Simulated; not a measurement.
**Band structure of CoCl$_{2}$**

```xyz
3
Lattice="1.7720 1.0231 5.8100 -1.7720 1.0231 5.8100 0.0000 -2.0461 5.8100" Properties=species:S:1:pos:R:3 pbc="T T T"
Co    0.0000    0.0000    0.0000
Cl    0.0000    0.0000    4.3575
Cl    0.0000    0.0000   13.0725
```

Atom numbers follow the list: Co1, Cl2, Cl3.

The geometry is COD entry 9009126, unchecked; take it as a test cell. Its inner coordinates are ideal values, not refined ones.

Semilocal functionals without U often leave such compounds metallic or with too small a gap, and the real magnetic order may differ.

Other magnetic orders may lie lower; this is the state that the run reached.

Level of theory: DFT, PBE, all-electron LAPW, scalar-relativistic.

Sampling and basis: a Γ-centred 11×11×11 k mesh, Fermi–Dirac smearing of 0.08 eV, basis error target 0.5 meV/atom, spin-polarised from start moments Co1 2 μB, ending with a cell moment of 3.00 μB.

Points in fractions of the reciprocal vectors of this cell: Γ (0, 0, 0), T (0.5, 0.5, 0.5), H2 (0.813, 0.187, 0.5), H0 (0.5, -0.187, 0.187), L (0.5, 0, 0), S0 (0.344, -0.344, 0), S2 (0.656, 0, 0.344), F (0.5, 0, 0.5). The path joins them by straight lines in the order Γ–T–H2–H0–L–Γ–S0–S2–F; legs that retrace an earlier one aren't tabulated. Energies are in eV from the top of the valence band.

Q: Is there a gap, and where are the band edges?

A: 0.40 eV, indirect from F (0.5, 0, 0.5) to Γ.

Q: List the levels between -8 and 6 eV at the symmetry points.

A: 
Γ spin-up: -5.44, -4.02 (×2), -2.77, -2.00 (×2), -1.66 (×2), -1.63, -0.54 (×2), 3.69, 5.78
Γ spin-down: -5.05, -2.64 (×2), -1.46 (×2), -1.41, -0.57 (×2), 0.40, 1.63 (×2), 4.07, 5.99
T spin-up: -4.67, -3.99 (×2), -3.07, -2.58, -2.00 (×2), -1.79 (×2), -0.44 (×2), 4.96, 5.91
T spin-down: -4.10, -2.87, -2.56 (×2), -1.60 (×2), -0.57 (×2), 0.42, 1.68 (×2), 5.42
H2 spin-up: -4.82, -4.47, -4.22, -4.00, -3.62, -3.19, -2.88, -1.59, -1.53, -1.02, -0.87, 5.33
H2 spin-down: -4.53, -4.20, -3.78, -3.38, -2.67, -2.57, -0.12, -0.06, 0.46, 1.51, 1.52, 5.91
H0 spin-up: -4.82, -4.47, -4.22, -4.00, -3.62, -3.19, -2.88, -1.59, -1.53, -1.02, -0.87, 5.33
H0 spin-down: -4.53, -4.20, -3.78, -3.38, -2.67, -2.57, -0.12, -0.06, 0.46, 1.51, 1.52, 5.91
L spin-up: -5.15, -4.35, -4.14, -3.99, -3.10, -2.97, -2.57, -1.83, -1.70, -1.03, -0.68, 5.13
L spin-down: -4.85, -4.17, -3.16, -2.89, -2.86, -2.39, -0.50, -0.01, 0.56, 1.46, 1.65, 5.71
S0 spin-up: -4.80, -4.41, -4.28, -3.94, -3.68, -3.24, -2.89, -1.56, -1.54, -1.01, -0.89, 5.35
S0 spin-down: -4.51, -4.05, -3.98, -3.35, -2.71, -2.59, -0.12, -0.05, 0.46, 1.50, 1.52, 5.94
S2 spin-up: -4.80, -4.41, -4.28, -3.94, -3.68, -3.24, -2.89, -1.56, -1.54, -1.01, -0.89, 5.35
S2 spin-down: -4.51, -4.05, -3.98, -3.35, -2.71, -2.59, -0.12, -0.05, 0.46, 1.50, 1.52, 5.94
F spin-up: -5.44, -4.64, -3.91, -3.80, -2.98, -2.79, -2.77, -1.82, -1.76, -0.53, -0.47, 4.25, 5.87
F spin-down: -5.17, -4.46, -2.69, -2.60, -2.56, -2.48, -0.59, 0.00, 0.55, 1.58, 1.85, 4.75

Run time: the run behind this (3 atoms in its input) took 2.1 min (wall time) on one thread (processor not recorded). The program was a development build.
